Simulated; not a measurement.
## Does relaxation matter for the field gradients of Li2Se with Ag replacing Li?

Start: a supercell of Li2Se (antifluorite type, Fm-3m) built from a computed structure from the Materials Project (it need not be an observed phase), with all atoms left at the host's positions.

Space group F-43m (No. 216); a = 11.9042 Å.

| site | Wyckoff | site symmetry | x | y | z |
| --- | --- | --- | --- | --- | --- |
| Ag | 4d | -43m | 0.7500 | 0.7500 | 0.7500 |
| Li2 | 24f | 2.mm | 0.0000 | 0.7500 | 0.0000 |
| Li8 | 4c | -43m | 0.2500 | 0.2500 | 0.2500 |
| Li9 | 4a | -43m | 0.5000 | 0.0000 | 0.5000 |
| Li10 | 24g | 2.mm | 0.7500 | 0.0000 | 0.7500 |
| Li16 | 4b | -43m | 0.0000 | 0.5000 | 0.0000 |
| Se17 | 16e | .3m | 0.3750 | 0.1250 | 0.3750 |
| Se20 | 16e | .3m | 0.8750 | 0.8750 | 0.6250 |

One atom of each set is listed; the run and its k-mesh use a cell of 24 atoms with edges of 8.42, 8.42, 8.42 Å.

The numbers come from a DFT calculation (PBE, plane waves and PAW, scalar-relativistic, 420 eV cutoff, Γ-centred 3×3×3 k-points, Fermi–Dirac smearing 0.01 eV).

The largest force at the start is 0.89 eV/Å. Relaxing the ions at fixed cell moves them by 0.088 Å at most (atom 20, Se) and 0.038 Å rms.

```csv
site,moved (Å),first shell before,first shell after,V_zz before (10²¹ V/m²),η before
Ag,0.000,4 Se at 2.58 Å,4 Se at 2.67 Å,0.00,–
Se17,0.001,8 Li at 2.58 Å,8 Li at 2.57–2.59 Å,-0.16,0.00
Se20,0.088,"1 Ag at 2.58 Å, 7 Li at 2.58 Å","7 Li at 2.49–2.60 Å, 1 Ag at 2.67 Å",7.52,0.00
```

(1) How do the gradients change?

## Answers

(1) 

```csv
site,V_zz after,η after,change of V_zz
Ag,0.00,–,0.00
Se17,-0.23,0.00,-0.07
Se20,7.90,0.00,+0.38
```

The largest change of V_zz is on Se20, from 7.52 to 7.90. In per cent, |V_zz| changes by +5 on Se (all sites that start above 0.5). Other sites with |V_zz| of 0.02 or less aren't listed.

The defect repeats with the cell of 24 atoms, so it feels its images: sites between two images don't show the values beside a lone defect, and zeros or small values of η there can come from the images' arrangement. Without spin–orbit coupling (the program notes it for Ag) the gradients can shift by some per cent, and by up to a factor of two, as the program warns.
Before: The neighbours have not yet relaxed around the defect (largest force 0.89 eV/Å), so a real crystal will differ.
After: The relaxation keeps the site symmetry -43m of the start, so the impurity can't leave its site; a start off the site could end lower.

Of two timed runs behind this (inputs of 24 atoms), the shorter took 26 s of wall time and the longer 60 s, on one thread of Arm Neoverse V2. Launch command: `dft run input.yaml --threads 1 --pin off --max-ram 2560MiB --backend cpu --events-out ev --progress --plain --runs-dir out`. The machines were shared, so the times are rough. The program was a development build.
